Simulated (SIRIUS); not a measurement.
**CuPd (Skaergaardite): equation of state with PBE**

CuPd (Skaergaardite):

```xyz
2
Lattice="2.9880 0.0000 0.0000 0.0000 2.9880 0.0000 0.0000 0.0000 2.9880" Properties=species:S:1:pos:R:3 pbc="T T T"
Pd    1.4940    1.4940    1.4940
Cu    0.0000    0.0000    0.0000
```

```json
{
 "Program": "SIRIUS 7.10.0",
 "Task": "equation of state",
 "Functional": "PBE",
 "Potentials or basis": "PseudoDojo 0.4.1 PBE standard (scalar relativistic)",
 "Cutoff": "1254 eV",
 "Density cutoff": "5016 eV",
 "k mesh": "9 × 9 × 9",
 "Occupations": "fermi-dirac, width 0.05 eV",
 "Spin": "no spin polarisation"
}
```

```yaml
Equilibrium_volume: 13.69 Å³/atom
Bulk_modulus: 155 GPa
Pressure_derivative_of_the_bulk_modulus: 5.3
```

Energy against volume, from the lowest point:
| volume (Å³/atom) | energy (meV/atom) |
| --- | --- |
| 12.538 | 56.13 |
| 12.805 | 31.58 |
| 13.072 | 14.60 |
| 13.339 | 4.33 |
| 13.605 | 0.00 |
| 13.872 | 0.91 |
| 14.139 | 6.46 |

All runs of the series together: 7.8 min on 1 thread of Arm Neoverse V1 (shared host).

Caveat: this set's palladium file may shift the pressure by some GPa. PBE usually gives volumes a little too large and moduli too small.
